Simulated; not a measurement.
The system is Ni3Pt.

```
Pt Ni
1.0
     3.62457    0.00000    0.00000
     0.00000    3.62457    0.00000
     0.00000    0.00000    3.62457
Pt Ni
1 3
Direct
  0.00000 0.00000 0.00000
  0.50000 0.50000 0.00000
  0.00000 0.50000 0.50000
  0.50000 0.00000 0.50000
```

The cell comes from a database or a generator and needn't be the stable form of this composition.

| Quantity | Value |
| --- | --- |
| Program | unnamed code |
| Task | single point |
| Functional | PBEsol |
| Potentials or basis | built-in PAW |
| Cutoff | 420 eV (not typed: the program's choice for these potentials) |
| k mesh | 7 × 7 × 7 |
| Occupations | fermi-dirac, width 0.05 eV |
| Spin | collinear spin, ferromagnetic start |
| Starting moments | [0.0, 1.0, 1.0, 1.0] μB |

On this cell: pressure -5.0 GPa; largest force zero by symmetry; net moment 2.08 μB per cell; site moments Pt +0.29; Ni +0.63 μB; band gap on the k mesh none (metal or under the smearing width).

The same run follows on a disturbed copy (atoms moved at random, drawn with an rms of 0.05 Å):

```xyz
4
Lattice="3.6246 0.0000 0.0000 0.0000 3.6246 0.0000 0.0000 0.0000 3.6246" Properties=species:S:1:pos:R:3 pbc="T T T"
Pt    0.0328    0.0683    0.0637
Ni    1.8469    1.8556    0.0238
Ni   -0.0052    1.8298    1.8024
Ni    1.8830   -0.0142    1.8568
```

**Question.** What changes?

**Answer.** The energy (extrapolated to zero smearing) moves by +13.7 meV/atom; pressure -4.3 GPa; largest force 0.846 eV/Å; net moment 2.09 μB per cell; site moments Pt +0.29; Ni +0.64 μB; band gap on the k mesh none (metal or under the smearing width).

Forces in eV/Å, atoms in the order of the input:
```
Pt   0.258 -0.514 -0.620
Ni  -0.108 -0.010 -0.032
Ni   0.328  0.264  0.611
Ni  -0.478  0.261  0.042
```

Stress tensor (GPa, compression positive):
```
-4.69 -0.14 -0.09
-0.14 -4.04  0.41
-0.09  0.41 -4.27
```

Caveats: the PAW data sets come from PBE, with cores solved anew for the run's functional, which leaves a small shift of forces and pressure.

Run times: of two timed runs behind this (PBEsol single point; inputs of 4 atoms), the shorter took 5.8 s of wall time and the longer 83 s, on one thread of Intel Xeon at 2.3 GHz. Launch command: `dft run input.yaml --threads 1 --pin off --max-ram 3584MiB --backend cpu --events-out ev --progress --plain --runs-dir out`. The hosts were shared, so the times are rough. The program was a development build.
